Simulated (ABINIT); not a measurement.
# Ag (Fm-3m) in ABINIT: notebook, part 2 of 2

ABINIT 10.8.3 (patched build). The steps go on from the part before.

### Step 3. Band structure, revPBE

run.abi reads:

```
# Datasets: ground state, then fixed potential
ndtset 2

# Pseudopotentials
pp_dirpath "./"
pseudos "Ag.upf"

# Structure
acell 5.4592009917 5.4592009917 5.4592009917
rprim
     0.0000000000     0.7071067812     0.7071067812
     0.7071067812     0.0000000000     0.7071067812
     0.7071067812     0.7071067812     0.0000000000
ntypat 1
znucl 47
natom 1
typat 1
xred
     0.0000000000     0.0000000000     0.0000000000

# Plane-wave basis
ecut 41.0

# Exchange and correlation
ixc 14

# Bands and occupations
occopt 3
tsmear 0.05 eV

# SCF cycle
nstep 100

# Output
iomode 3
prtwf 0
prteig 0
prtebands 0
prtden1 1
prtvha1 1
prtvclmb1 1
prtpot1 1
prtelf1 1

# Dataset 1
kptopt1 1
ngkpt1 11 11 11
nshiftk1 1
shiftk1 0.0 0.0 0.0
nband1 14
tolvrs1 1.0e-10

# Dataset 2: bands along G-X-W-K-G-L-U-W-L-K
iscf2 -2
getden2 1
nband2 18
nbdbuf2 2
tolwfr2 1.0e-12
kptopt2 -9
ndivsm2 6
prteig2 1
prtvol2 -3
kptbounds2
     0.0000000000     0.0000000000     0.0000000000
     0.5000000000     0.0000000000     0.5000000000
     0.5000000000     0.2500000000     0.7500000000
     0.3750000000     0.3750000000     0.7500000000
     0.0000000000     0.0000000000     0.0000000000
     0.5000000000     0.5000000000     0.5000000000
     0.6250000000     0.2500000000     0.6250000000
     0.5000000000     0.2500000000     0.7500000000
     0.5000000000     0.5000000000     0.5000000000
     0.3750000000     0.3750000000     0.7500000000
```

Potentials or basis: PseudoDojo NC SR PBE v0.4.1 standard.

Command:

```console
abinit run.abi > log 2>&1
```

run.abo:

```text
.Version 10.8.3 of ABINIT
 DATASET    1 : space group Fm -3 m (#225); Bravais cF (face-center cubic)
================================================================================
 Values of the parameters that define the memory need for DATASET  1.
     intxc =       0    ionmov =       0      iscf =       7    lmnmax =       6
     lnmax =       6     mgfft =      32  mpssoang =       3    mqgrid =    3001
     natom =       1  nloc_mem =       1    nspden =       1   nspinor =       1
    nsppol =       1      nsym =      48    n1xccc =    2501    ntypat =       1
    occopt =       3   xclevel =       2
       mpw =        1458          nfft =       32768          nkpt =          56
================================================================================
================================================================================

 DATASET    2 : space group Fm -3 m (#225); Bravais cF (face-center cubic)
================================================================================
 Values of the parameters that define the memory need for DATASET  2.
     intxc =       0    ionmov =       0      iscf =      -2    lmnmax =       6
     lnmax =       6     mgfft =      32  mpssoang =       3    mqgrid =    3001
     natom =       1  nloc_mem =       1    nspden =       1   nspinor =       1
    nsppol =       1      nsym =      48    n1xccc =    2501    ntypat =       1
    occopt =       3   xclevel =       2
       mpw =        1458          nfft =       32768          nkpt =         103
================================================================================
================================================================================

--------------------------------------------------------------------------------
------------- Echo of variables that govern the present computation ------------
--------------------------------------------------------------------------------
 -outvars: echo values of preprocessed input variables --------
            acell      5.4592009917E+00  5.4592009917E+00  5.4592009917E+00 Bohr
              amu      1.07868200E+02
             ecut      4.10000000E+01 Hartree
           getden1          0
           getden2          1
             iscf1          7
             iscf2         -2
              ixc          14
           jdtset        1    2
           kptopt1          1
[... 992 lines left out ...]

 ----iterations are completed or convergence reached----

 Mean square residual over all n,k,spin=   36.911E-14; max=  98.985E-14
 reduced coordinates (array xred) for    1 atoms
       0.000000000000      0.000000000000      0.000000000000

 cartesian coordinates (angstrom) at end:
    1      0.00000000000000     0.00000000000000     0.00000000000000
 length scales=  5.459200991700  5.459200991700  5.459200991700 bohr
              =  2.888884752587  2.888884752587  2.888884752587 angstroms
 Eigenvalues (hartree) for nkpt= 103  k points:
 kpt#   1, nband= 18, wtk=  1.00000, kpt=  0.0000  0.0000  0.0000 (reduced coord)
  -2.97738   -1.63208   -1.63208   -1.63208    0.11968    0.22819    0.22819    0.22819
   0.26615    0.26615    0.99985    1.13090    1.13090    1.13090    1.30197    1.33563
   1.33563    1.33563
 kpt#   2, nband= 18, wtk=  1.00000, kpt=  0.0294  0.0000  0.0294 (reduced coord)
  -2.97737   -1.63213   -1.63210   -1.63210    0.12102    0.22766    0.22867    0.22867
   0.26561    0.26637    1.00023    1.12457    1.12737    1.12737    1.31122    1.33356
   1.33356    1.33790
 kpt#   3, nband= 18, wtk=  1.00000, kpt=  0.0588  0.0000  0.0588 (reduced coord)
  -2.97735   -1.63228   -1.63216   -1.63216    0.12500    0.22609    0.23012    0.23012
   0.26406    0.26704    1.00134    1.10897    1.11678    1.11678    1.32978    1.32978
   1.33413    1.34473
 kpt#   4, nband= 18, wtk=  1.00000, kpt=  0.0882  0.0000  0.0882 (reduced coord)
  -2.97731   -1.63252   -1.63225   -1.63225    0.13152    0.22357    0.23252    0.23252
   0.26166    0.26814    1.00309    1.08964    1.09949    1.09949    1.32855    1.32855
   1.34939    1.35608
 kpt#   5, nband= 18, wtk=  1.00000, kpt=  0.1176  0.0000  0.1176 (reduced coord)
[... 381 lines left out ...]
   0.29122    0.51970    0.55877    0.76323    0.93296    1.01631    1.36616    1.37230
   1.41290    1.62735
 kpt# 101, nband= 18, wtk=  1.00000, kpt=  0.4000  0.4000  0.7000 (reduced coord)
  -2.97658   -1.63677   -1.63551   -1.63372    0.18940    0.20920    0.24334    0.26443
   0.29086    0.54500    0.56738    0.71968    0.91162    1.01912    1.35985    1.39083
   1.40833    1.62556
 kpt# 102, nband= 18, wtk=  1.00000, kpt=  0.3875  0.3875  0.7250 (reduced coord)
  -2.97656   -1.63669   -1.63570   -1.63383    0.18663    0.20437    0.24855    0.27019
   0.29121    0.56559    0.57820    0.68406    0.89263    1.02131    1.32587    1.40601
   1.43326    1.62698
 kpt# 103, nband= 18, wtk=  1.00000, kpt=  0.3750  0.3750  0.7500 (reduced coord)
  -2.97655   -1.63681   -1.63562   -1.63393    0.18392    0.19951    0.25456    0.27424
   0.29263    0.56300    0.59904    0.66779    0.87662    1.02295    1.29026    1.41803
   1.45906    1.63526

== END DATASET(S) ==============================================================
================================================================================

 -outvars: echo values of variables after computation  --------
            acell      5.4592009917E+00  5.4592009917E+00  5.4592009917E+00 Bohr
           etotal1    -1.5504169624E+02
            fcart1     0.0000000000E+00  0.0000000000E+00  0.0000000000E+00
            rprim      0.0000000000E+00  7.0710678120E-01  7.0710678120E-01
                       7.0710678120E-01  0.0000000000E+00  7.0710678120E-01
                       7.0710678120E-01  7.0710678120E-01  0.0000000000E+00
           strten1    -2.4229393521E-04 -2.4229393521E-04 -2.4229393521E-04
                       0.0000000000E+00  0.0000000000E+00  0.0000000000E+00
 Calculation completed.
```

What came out:

```
Free energy                                           : -4218.8995 eV
Pressure                                              : 7.1 GPa
Band gap on the k mesh                                : none (metal or under the smearing width)
Valence electrons inside the program's atomic spheres : Ag 16.35 (radii [1.0584] Å)
```

Levels at the corners of the path, in eV from the Fermi level:
```
point  band 7  band 8  band 9  band 10  band 11  band 12
    Γ   -5.06   -5.06   -4.03    -4.03    15.94    19.50
    X   -3.27   -3.03   -3.03     1.36     6.50    10.48
    W   -5.34   -4.02   -3.03     5.72     5.72     6.79
    K   -4.35   -3.81   -3.31     4.05     5.03     6.90
    Γ   -5.06   -5.06   -4.03    -4.03    15.94    19.50
    L   -5.09   -3.24   -3.24    -0.65     3.36    15.13
    U   -4.35   -3.81   -3.31     4.05     5.03     6.90
    W   -5.34   -4.02   -3.03     5.72     5.72     6.79
    L   -5.09   -3.24   -3.24    -0.65     3.36    15.13
    K   -4.35   -3.81   -3.31     4.05     5.03     6.90
```

Caveat: the potentials were made for another functional, which shifts forces and pressure.

### Step 4. Equation of state, rPW86PBE

run.abi reads:

```
# Datasets: one volume each
ndtset 7
getwfk -1
scalecart1 3*0.9795861087
scalecart2 3*0.9864848297
scalecart3 3*0.9932883884
scalecart4 3*1.0000000000
scalecart5 3*1.0066227096
scalecart6 3*1.0131594038
scalecart7 3*1.0196128224

# Pseudopotentials
pp_dirpath "./"
pseudos "Ag.GGA_PBE-JTH.xml"

# Structure
acell 3*1.0
rprim
     0.0000000000     3.8602380411     3.8602380411
     3.8602380411     0.0000000000     3.8602380411
     3.8602380411     3.8602380411     0.0000000000
ntypat 1
znucl 47
natom 1
typat 1
xred
     0.0000000000     0.0000000000     0.0000000000

# Plane-wave basis
ecut 17.0
pawecutdg 34.0

# k points
kptopt 1
ngkpt 11 11 11
nshiftk 1
shiftk 0.0 0.0 0.0

# Exchange and correlation
ixc -144130

# Bands and occupations
nband 10
occopt 3
tsmear 0.05 eV

# SCF cycle
nstep 100
tolvrs 1.0e-9

# Output
iomode 3
prtwf 1
prtden 0
prteig 0
prtebands 0
enunit 1
```

Potentials or basis: JTH PAW PBE v2.0.

Command:

```console
abinit run.abi > log 2>&1
```

Results (log left out):

| Property | Result |
| --- | --- |
| Equilibrium volume | 19.12 Å³/atom (rough: see the caveat) |
| Bulk modulus | 69 GPa (rough) |

Energy against volume, from the lowest point:
| volume (Å³/atom) | energy (meV/atom) |
| --- | --- |
| 16.025 | 152.24 |
| 16.366 | 110.96 |
| 16.707 | 77.07 |
| 17.048 | 49.86 |
| 17.389 | 28.35 |
| 17.730 | 11.95 |
| 18.071 | 0.00 |

Caveat: pressures at fixed basis lie under the slope of the energies; the minimum lies near or beyond the end of the volumes run; the PAW data sets were made with another functional, which shifts forces and pressure a little.

### Step 5. The reference run

An earlier run on the cell as given: functional PBE; potentials or basis JTH PAW PBE v2.0; cutoff 463 eV; k mesh 11 × 11 × 11; occupations fermi-dirac, width 0.05 eV; no spin polarisation.

- Pressure: 4.5 GPa
- Band gap on the k mesh: none (metal or under the smearing width)
- Valence electrons inside the program's atomic spheres: Ag 9.82 (radii [1.331] Å)

### Step 6. Summary

| task | level | potentials or basis | cutoff (eV) | fine-grid cutoff | gap on the mesh (eV) | pressure (GPa) |
| --- | --- | --- | --- | --- | --- | --- |
| equation of state | revPBE+D3(BJ) | JTH PAW PBE v2.0 | 463 | 925.187 eV | - | - |
| band structure | revPBE | PseudoDojo NC SR PBE v0.4.1 standard | 1116 | - | none | 7.1 |
| equation of state | rPW86PBE | JTH PAW PBE v2.0 | 463 | 925.187 eV | - | - |
| single point | PBE | JTH PAW PBE v2.0 | 463 | 925.187 eV | none | 4.5 |

Alike in all rows: no spin polarisation; cell as given; k mesh 11 × 11 × 11; smearing fermi-dirac 0.05 eV.

Caveats: pressures at fixed basis lie under the slope of the energies (some runs); the PAW data sets were made with another functional, which shifts forces and pressure a little (some runs); the potentials were made for another functional, which shifts forces and pressure (some runs); the minimum lies near or beyond the end of the volumes run (some runs).

Total energies depend on the potentials used, so only differences within one code and one set of settings carry meaning.
